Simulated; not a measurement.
**B2Ru (Pmmn)**

The calculation used DFT PBEsol, scalar-relativistic, plane waves, PAW.

Cutoff 420 eV; k points 12×8×10 on the computed 6-atom cell (Γ-centred); Gaussian smearing, width 0.10 eV; no spin polarisation.

The structure is relaxed at this level of theory with its symmetry kept. Whether it is the stable form of this composition wasn't checked.

```
B Ru
1.0
     2.85227    0.00000    0.00000
     0.00000    4.62303    0.00000
     0.00000    0.00000    4.02304
B Ru
4 2
Cartesian
  0.0000 3.7155 1.4588
  0.0000 0.9075 1.4588
  1.4261 1.4040 2.5643
  1.4261 3.2191 2.5643
  0.0000 0.0000 3.4146
  1.4261 2.3115 0.6085
```

- Space group: Pmmn (No. 59)
- Volume per atom: 8.84 Å³
- Formation energy from the elements' standard states (uncorrected): -0.319 eV/atom
- Kohn–Sham band gap: none (metal)
- Density of states at the Fermi level: 1.15 states/eV per cell
- Löwdin character within 0.5 eV of the Fermi level: Ru 4d 60 %, B 2p 35 %
- Bulk modulus: 299 GPa
- Its pressure derivative: 4.2
- Bader charges (e): B (4 in the cell) -0.05, Ru (2 in the cell) 0.10

Time and hardware: 8 of the runs behind this (inputs of 2 to 12 atoms) took 0.59 s to 2.4 min of wall time each (median 39 s), on 1 to 8 threads of Intel Xeon Platinum 8259CL (Skylake/Cascade Lake) or Intel Xeon Platinum 8375C (Ice Lake), where recorded. Some hosts were shared, and the program was a development build.
